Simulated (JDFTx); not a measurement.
BaF2, 6 atoms in the cell. Symmetry: P6_3/mmc, No. 194, hexagonal system. The conventional cell has a = 4.455 Å, b = 4.455 Å, c = 6.217 Å, α = 90.00°, β = 90.00°, γ = 120.00°. Ba (site symmetry -6m2) is surrounded by 3 F at 2.57 Å. F (site symmetry -6m2) is surrounded by 3 Ba at 2.57 Å. Around F (site symmetry -3m) lie 6 Ba at 3.01 Å and 8 F at 3.01 to 3.11 Å. The cell comes from a database or a generator and needn't be the stable form of this composition.

| Property | Result |
| --- | --- |
| Program | JDFTx 1.7.0 (patched build) |
| Task | band structure |
| Functional | LDA |
| Potentials or basis | PseudoDojo-SR-LDA-0.4.1-standard with smoothed tails |
| Cutoff | 1143 eV |
| Density cutoff | 9143 eV |
| k mesh | 3 × 3 × 2 |
| Occupations | fermi-dirac, width 0.05 eV |
| Spin | no spin polarisation |
| Band ratio of the Davidson solver | 1.3 |
| Local potential set to -Z/r beyond | 6 bohr |
| Bands | 32 |
| Density cutoff over wavefunction cutoff | 8 |
| Max SCF steps | 30 |
| SCF threshold on the energy | 1e-06 Ha |
| Solver of the electrons | minimize |
| Further solve for the empty bands | no |
| Start | density of an earlier self-consistent run, held fixed |
| Path | G-M-K-G-A-L-H-A-L-M-K-H |

Potentials or basis: PseudoDojo-SR-LDA-0.4.1-standard with smoothed tails.

Run with:

```console
$ jdftx -c 1 -i bands.in -o bands.out
```

Hardware: 1 thread of AMD EPYC 7R43 64-Core Processor (Zen 3) (shared host).

Question: Estimate the wall time of this run.

Answer: Wall time 2.5 min on 1 thread of AMD EPYC 7R43 64-Core Processor (Zen 3), on a shared host, peak memory 0.35 GiB. Counts: scf iterations 0, bands 32, plane waves 9382.
